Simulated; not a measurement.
EuZn2Sb2:

```xyz
5
Lattice="4.5109 0.0000 0.0000 -2.2554 3.9065 0.0000 0.0000 0.0000 7.5225" Properties=species:S:1:pos:R:3 pbc="T T T"
Eu    0.0000    0.0000    0.0000
Sb    0.0000    2.6043    2.0117
Sb    2.2554    1.3022    5.5108
Zn    0.0000    2.6043    4.8031
Zn    2.2554    1.3022    2.7194
```

The cell is a database's computed one.

```yaml
Program: an electronic-structure code
Task: relaxation of cell and atoms
Functional: PBEsol
Potentials_or_basis: built-in PAW
Cutoff: "420 eV (not typed: the program's choice for these potentials)"
k_mesh: 7 × 7 × 4
Occupations: fermi-dirac, width 0.05 eV
Spin: collinear spin, ferromagnetic start
Starting_moments: "[7.0, 0.0, 0.0, 0.0, 0.0] μB"
```

At the start: volume 26.51 Å³/atom.

Q: Where does the relaxation end?

A: It ends after 6 steps and the volume is 25.19 Å³/atom (-5.0 %); space group P-3m1 (No. 164, to 0.05 Å); moment 6.93 μB per cell.

The path:
```tsv
step	energy change (eV)	largest force (eV/Å)	volume (Å³)
1	0.0000	0.0871	132.56
2	-0.0525	0.0562	124.73
3	-0.0591	0.0277	126.20
4	-0.0600	0.0139	126.03
5	-0.0601	0.0028	125.97
6	-0.0575	0.0024	125.97
```

Final structure:
```
Eu Sb Zn
1.0
     4.48395    0.00000    0.00000
    -2.24198    3.88322    0.00000
     0.00000    0.00000    7.23472
Eu Sb Zn
1 2 2
Direct
  0.00000 0.00000 0.00000
  0.33333 0.66667 0.26251
  0.66667 0.33333 0.73749
  0.33333 0.66667 0.64308
  0.66667 0.33333 0.35692
```

Caveat: the plane-wave basis is chosen anew once the cell has moved, so the energies of steps on either side of that aren't comparable; a cell with one magnetic atom can't hold antiferromagnetic order, which such compounds often take; without U or exact exchange the f levels are misplaced, which can close gaps and shift moments and volumes; the PAW data sets come from PBE, with cores solved anew for the run's functional, which leaves a small shift of forces and pressure.

The PBEsol cell relaxation behind this (5 atoms in its input) took 50 s of wall time on 2 threads of AMD EPYC 7R13 (Zen 3), with a peak memory of 0.78 GiB. The command was `dft run input.yaml --threads 2 --pin off --max-ram 5632MiB --backend cpu --events-out ev --progress --plain --runs-dir out`. The host was shared with other jobs. The program was a development build.
